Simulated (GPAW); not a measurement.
The system is SnS2 (Berndtite-2T).

```xyz
3
Lattice="3.6390 0.0000 0.0000 -1.8195 3.1515 0.0000 0.0000 0.0000 5.8680" Properties=species:S:1:pos:R:3 pbc="T T T"
Sn    0.0000    0.0000    0.0000
S     1.8195    1.0505    4.4010
S     0.0000    2.1010    1.4670
```

- Program: GPAW 26.7.0
- Task: relaxation of cell and atoms
- Functional: revPBE
- Dispersion: D3(BJ)
- Potentials or basis: the program's PAW data sets (release 1.2.1) made for this functional
- Cutoff: 600 eV
- Basis: pw
- k mesh: 6 × 6 × 3
- Occupations: fermi-dirac, width 0.05 eV
- Spin: no spin polarisation

At the start: pressure 0.5 GPa; volume 22.43 Å³/atom.

Question: Where does the relaxation end?

Answer: Over 13 steps the energy falls by 5.1 meV/atom and the volume is 21.73 Å³/atom (-3.1 %); space group P-3m1 (No. 164, to 0.05 Å).

The path:
```
step  energy change (eV)  largest force (eV/Å)  pressure (GPa)  volume (Å³)
   1              0.0000                0.2505            0.54        67.30
   2             -0.0019                0.1980            0.28        67.37
   3             -0.0050                0.0286           -0.54        67.55
   4             -0.0055                0.0101           -0.60        67.50
   5             -0.0095                0.1045           -0.84        66.75
   6             -0.0123                0.1366           -0.62        65.87
   7             -0.0139                0.0910           -0.10        65.13
   8             -0.0144                0.0305            0.20        65.00
   9             -0.0146                0.0038            0.26        65.04
  10             -0.0149                0.0164            0.26        65.10
  11             -0.0152                0.0241            0.16        65.18
  12             -0.0153                0.0123            0.05        65.20
  13             -0.0153                0.0024            0.00        65.20
```

Final structure:
```
Sn S
1.0
     3.65098    0.00000    0.00000
    -1.82549    3.16184    0.00000
     0.00000    0.00000    5.64777
Sn S
1 2
Direct
  0.00000 0.00000 0.00000
  0.66667 0.33333 0.73879
  0.33333 0.66667 0.26121
```

Caveat: the real-space grid changes only in steps as the cell moves.

The revPBE+D3(BJ) cell relaxation behind this (3 atoms in its input) took 1.8 min of wall time on one thread of AMD EPYC 9R14 (Zen 4). The host was shared with other jobs.
